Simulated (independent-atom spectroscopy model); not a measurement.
# Li₄Ca₃Si₂N₆: microprobe k-ratios

Material: Li₄Ca₃Si₂N₆, density 2.811 g/cm³ (from a DFT-relaxed cell). Simulated microprobe data: single-scattering Monte Carlo (8000 tracks, Dirac elastic cross sections, Joy-Luo stopping), k-ratios against notional pure-element standards, absorption on the way out, no fluorescence or Coster-Kronig feeding. H to Be give no line. Absorption of lines under 1 keV comes from tables that are poor there, so their k-ratios are uncertain by tens of per cent; lines near an edge of the matrix are ill-defined too.

Beam 15 keV at normal incidence, take-off angle 40°.

| line | mass share (%) | k-ratio | k / mass fraction | escaping fraction | mean depth (nm) |
| --- | --- | --- | --- | --- | --- |
| Ca Kα | 41.7 | 0.384 | 0.92 | 0.95 | 560 |
| Si Kα | 19.5 | 0.168 | 0.86 | 0.81 | 640 |
| N Kα | 29.2 | 0.0404 | 0.14 | 0.07 | 710 |

Run: 0.81 s of CPU time on 1 thread of Intel(R) Xeon(R) Processor @ 2.60GHz (shared host), peak memory 0.87 GiB. The time includes the standards where they had not yet been cached.
